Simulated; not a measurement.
## ScHg: vacancy hop by nudged elastic band

input.yaml:

```yaml
crystal:
  lattice:
    - [6.96493, 0.0, 0.0]
    - [0.0, 6.96493, 0.0]
    - [0.0, 0.0, 6.96493]
  atoms:
    - { symbol: Sc, position: [0.24816654, 0.2502002, 0.25290821] }
    - { symbol: Hg, position: [-0.00315527, 0.00544694, 0.00205492] }
    - { symbol: Hg, position: [0.00338511, 0.00193436, 0.50482999] }
    - { symbol: Sc, position: [0.25526595, 0.74407338, 0.25368517] }
    - { symbol: Hg, position: [0.00346281, 0.50293361, 5.8e-06] }
    - { symbol: Sc, position: [0.24823855, 0.75125531, 0.75299476] }
    - { symbol: Hg, position: [0.0037257, 0.4984723, 0.50083751] }
    - { symbol: Sc, position: [0.75049006, 0.24456589, 0.25301228] }
    - { symbol: Hg, position: [0.50173465, -0.00352975, -0.00142656] }
    - { symbol: Sc, position: [0.75165978, 0.24949119, 0.74501334] }
    - { symbol: Hg, position: [0.50114646, -0.00177634, 0.49731979] }
    - { symbol: Sc, position: [0.75533672, 0.75032407, 0.25204139] }
    - { symbol: Hg, position: [0.50058195, 0.50680556, 0.00307234] }
    - { symbol: Sc, position: [0.75097666, 0.75554639, 0.7546768] }
    - { symbol: Hg, position: [0.49631746, 0.49967454, 0.49921359] }
kpoints:
  mp_grid: { grid: [2, 2, 2] }
magnetization:
  spin_polarized: false
scf:
  occupations: { method: fermi_dirac, width: 0.05 }
hamiltonian:
  pseudopotentials: { kind: paw }
  xc: pbe
basis:
  ecutwfc: 420
neb:
  images: 5
  relax_end_points: true
  climbing: true
  f_tol: 0.05
  max_iterations: 40
  order_check: false
  final_atoms:
    - { symbol: Sc, position: [0.24816654, 0.2502002, 0.25290821] }
    - { symbol: Hg, position: [-0.00315527, 0.00544694, 0.00205492] }
    - { symbol: Hg, position: [0.00338511, 0.00193436, 0.50482999] }
    - { symbol: Sc, position: [0.25526595, 0.74407338, 0.25368517] }
    - { symbol: Hg, position: [0.00346281, 0.50293361, 5.8e-06] }
    - { symbol: Sc, position: [0.25299789, 0.25186761, 0.74879135] }
    - { symbol: Hg, position: [0.0037257, 0.4984723, 0.50083751] }
    - { symbol: Sc, position: [0.75049006, 0.24456589, 0.25301228] }
    - { symbol: Hg, position: [0.50173465, -0.00352975, -0.00142656] }
    - { symbol: Sc, position: [0.75165978, 0.24949119, 0.74501334] }
    - { symbol: Hg, position: [0.50114646, -0.00177634, 0.49731979] }
    - { symbol: Sc, position: [0.75533672, 0.75032407, 0.25204139] }
    - { symbol: Hg, position: [0.50058195, 0.50680556, 0.00307234] }
    - { symbol: Sc, position: [0.75097666, 0.75554639, 0.7546768] }
    - { symbol: Hg, position: [0.49631746, 0.49967454, 0.49921359] }
```

Run with:

```bash
dft run input.yaml --threads 4 --pin off --max-ram 8192MiB --backend cpu --events-out ev --progress --plain --runs-dir out
```

Origin of the cell: a database entry, scaled a little.

The cell is 2×2×2 cells of ScHg with one Sc taken out; atom 6 (Sc) hops into the empty site, 3.48 Å away before the end points are relaxed. All atoms were shaken by about 0.02 Å first.

Output (shortened):

```
Warning: neb: disabling space-group detection — the band's intermediate images generally break the endpoint symmetry, so no spatial operation reduces the k-mesh or symmetrises the density, ex […]
Pseudopotentials: kind: paw
Pseudopotential: Sc, paw, valence charge 11, recommended cutoff 420 eV (normal), Sc.paw
Pseudopotential: Hg, paw, valence charge 20, recommended cutoff 420 eV (normal), Hg.paw
Functional definition: PBE
  exchange = pbe_x(kappa = kappa, mu = beta*pi^2/3)
  correlation = pbe_c(beta = beta)
parallel-image band execution: 4 concurrent image workers
NEB image 0
Crystal: 15 atoms, lattice volume = 337.870 Å³
Basis set: ecut = 420 eV, 6619 PW (Γ), exchange–correlation on 96×96×96 points (8 copies of the dense FFT grid, shifted against one another)
Bands: 143, of which v1, the nominal top of the filled ones, is band 119 counted from 1 (118 counted from 0)
[… 6 lines left out …]
Initial density: superposition of atomic densities (neutral atoms: chi_scale 0, normalization atom), corrected by the library's trained network
Functional: x = pbe(κ = 0.804, μ = 0.219515), c = pbe(β = 0.066725)
SCF iter   1: F=—  HF=-125463.101928 eV  Δρ=7.41e-3  dr2=4.42e-1
SCF iter   2: F=—  HF=-125463.079375 eV  Δρ=2.98e-3  dr2=7.65e-2  defer=45
SCF iter   3: F=—  HF=-125463.076290 eV  Δρ=1.63e-3  dr2=2.67e-2  defer=45
[… 3 lines left out …]
SCF iter   7: F=—  HF=-125463.073264 eV  Δρ=3.39e-5  dr2=7.33e-6  defer=45
SCF iter   8: F=—  HF=-125463.073263 eV  Δρ=1.23e-5  dr2=8.85e-7  defer=45
SCF iter   9: F=-125463.073263 eV  HF=-125463.073263 eV  Δρ=3.90e-6  dr2=6.60e-8
NEB iter   1: max|band force component| = 2.711e0 eV/Å  barrier→ = 3.4767 eV  barrier← = 3.4768 eV  Δτ_max = 0.2000 Å  (69 SCF iters)
NEB iter   2: max|band force component| = 1.062e0 eV/Å  barrier→ = 1.3644 eV  barrier← = 1.3644 eV  Δτ_max = 0.1663 Å  (46 SCF iters)
NEB iter   3: max|band force component| = 3.262e-1 eV/Å  barrier→ = 0.6908 eV  barrier← = 0.6908 eV  CI = image 3  Δτ_max = 0.1464 Å  (47 SCF iters)
NEB iter   4: max|band force component| = 3.182e-1 eV/Å  barrier→ = 0.6031 eV  barrier← = 0.6031 eV  CI = image 3  Δτ_max = 0.0569 Å  (43 SCF iters)
NEB iter   5: max|band force component| = 9.545e-2 eV/Å  barrier→ = 0.5870 eV  barrier← = 0.5870 eV  CI = image 3  Δτ_max = 0.0400 Å  (39 SCF iters)
NEB iter   6: max|band force component| = 5.296e-2 eV/Å  barrier→ = 0.5822 eV  barrier← = 0.5822 eV  CI = image 3  Δτ_max = 0.0387 Å  (36 SCF iters)
NEB iter   7: max|band force component| = 3.101e-2 eV/Å  barrier→ = 0.5815 eV  barrier← = 0.5815 eV  CI = image 3  Δτ_max = 0.0221 Å  (36 SCF iters)
NEB iter   8: max|band force component| = 3.275e-2 eV/Å  barrier→ = 0.5805 eV  barrier← = 0.5806 eV  CI = image 3  Δτ_max = 0.0000 Å  (7 SCF iters)
--- NEB band (7 images, 8 band iterations, 323 SCF iterations, 172 more in tests of the images' electronic states and relaxations of end points) ---
  forward barrier  = 0.580541 eV
  backward barrier = 0.580557 eV
  lagrangian_above_aufbau_ev (what the smearing adds, to first order; not taken off the barriers): saddle image -0.085253 eV, end points -0.034413 and -0.034399 eV
  climbing image's point = of an order that was not read
  energies are F+E_penalty+E_count in eV, relative to image 0
  image     s (Å)  Δ vs image 0  max|band force component| (eV/Å)
      0    0.0000      0.000000                                 —
      1    0.8130      0.028673                          3.101e-2
      2    1.6257      0.233070                          3.245e-2
  *   3    2.4419      0.580541                          1.706e-2
      4    3.2573      0.233593                          3.275e-2
      5    4.0692      0.028320                          2.721e-2
      6    4.8813     -0.000016                                 —
```

The converged band:

```csv
image,path over all atoms (Å),ΔF (eV),Sc x,y,z (Å)
0,0.00,0.000,1.74,5.23,5.23
1,0.81,0.029,1.72,4.97,5.23
2,1.63,0.233,1.76,4.30,5.23
3,2.44,0.581,1.75,3.49,5.23
4,3.26,0.234,1.74,2.67,5.23
5,4.07,0.028,1.78,2.00,5.23
6,4.88,0.000,1.76,1.74,5.23
```

Relaxed start, forces in eV/Å:

```xyz
15
Lattice="6.965 0.000 0.000 0.000 6.965 0.000 0.000 0.000 6.965" Properties=species:S:1:pos:R:3:forces:R:3 pbc="T T T" image=0
Sc    1.743    1.744    1.749   -0.005   -0.003    0.002
Hg    0.084    0.209   -0.197    0.001   -0.001    0.001
Hg    0.090    0.214    3.703    0.000    0.000   -0.002
Sc    1.564    5.226    1.750    0.000    0.002   -0.003
Hg    0.090    3.273   -0.203    0.001    0.003    0.001
Sc    1.743    5.227    5.232   -0.004   -0.001    0.005
Hg    0.085    3.279    3.697   -0.001   -0.003    0.002
Sc    5.289    1.744    1.750    0.001    0.001   -0.002
Hg    3.490   -0.120    0.131   -0.001    0.001   -0.001
Sc    4.890    1.744    5.233    0.004   -0.001    0.001
Hg    3.486   -0.116    3.372    0.001   -0.004   -0.001
Sc    5.350    5.225    1.754   -0.001    0.001   -0.002
Hg    3.488    3.606    0.129    0.000    0.000    0.003
Sc    5.289    5.226    5.235    0.002    0.003   -0.003
Hg    3.487    3.605    3.372    0.002    0.001   -0.001
```

Highest image (3), forces in eV/Å:

```xyz
15
Lattice="6.965 0.000 0.000 0.000 6.965 0.000 0.000 0.000 6.965" Properties=species:S:1:pos:R:3:forces:R:3 pbc="T T T" image=3
Sc    1.763    1.728    1.750   -0.002   -0.002    0.000
Hg    0.250    0.027   -0.233   -0.004   -0.006    0.001
Hg    0.250    0.026    3.732   -0.004   -0.005   -0.001
Sc    1.738    5.242    1.750    0.001    0.002    0.000
Hg   -0.228    3.480    0.249   -0.004    0.000   -0.017
Sc    1.750    3.485    5.232    0.000    0.000    0.000
Hg   -0.228    3.480    3.251   -0.007    0.000    0.017
Sc    5.234    1.482    1.750    0.001   -0.010    0.000
Hg    3.251   -0.021   -0.232    0.004    0.006    0.001
Sc    5.215    1.730    5.232   -0.004    0.000    0.000
Hg    3.251   -0.021    3.732    0.004    0.005   -0.001
Sc    5.231    5.488    1.750   -0.002    0.010    0.000
Hg    3.729    3.490    0.248    0.004    0.001   -0.015
Sc    5.251    5.240    5.232    0.005    0.000    0.000
Hg    3.728    3.490    3.251    0.007    0.001    0.015
```

Relaxed end, forces in eV/Å:

```xyz
15
Lattice="6.965 0.000 0.000 0.000 6.965 0.000 0.000 0.000 6.965" Properties=species:S:1:pos:R:3:forces:R:3 pbc="T T T" image=6
Sc    1.937    1.744    1.749    0.004   -0.002    0.000
Hg    0.011    0.123    0.129    0.002    0.000   -0.001
Hg    0.010    0.124    3.368    0.002    0.000    0.001
Sc    1.758    5.228    1.749    0.001    0.000    0.000
Hg    0.015    3.365    0.127   -0.001    0.001    0.000
Sc    1.758    1.740    5.231    0.002    0.001    0.000
Hg    0.015    3.365    3.371   -0.001    0.001   -0.001
Sc    5.118    1.747    1.748   -0.005   -0.001    0.000
Hg    3.415   -0.207   -0.201   -0.001    0.002    0.001
Sc    5.176    1.744    5.231   -0.001    0.001    0.001
Hg    3.417   -0.206    3.698   -0.002    0.002   -0.001
Sc    5.176    5.226    1.749   -0.001   -0.001    0.000
Hg    3.411    3.694   -0.201    0.000    0.000    0.000
Sc    5.574    5.226    5.231    0.001   -0.001    0.000
Hg    3.410    3.695    3.700    0.001   -0.001    0.000
```

Barrier of this path: 0.58 eV forwards, 0.58 eV backwards, after 8 band iterations.

Caveats: no moments, though an odd count or open d shells may carry them; no spin-orbit coupling, though heavy elements are present; the k mesh is coarse if the cell is a metal; a small cell with a neutral vacancy and no spin, whose shape can make like sites unlike; the cell is held at a rescaled volume, and strain moves barriers; the hop was drawn among near neighbours and need not be the easiest path; few images and a loose tolerance, and neither the top nor the ends were tested for their order.

It ran for 7.9 min on 4 threads of Arm Neoverse V1 (shared host), peak memory 2.4 GiB, from the program's own first density.
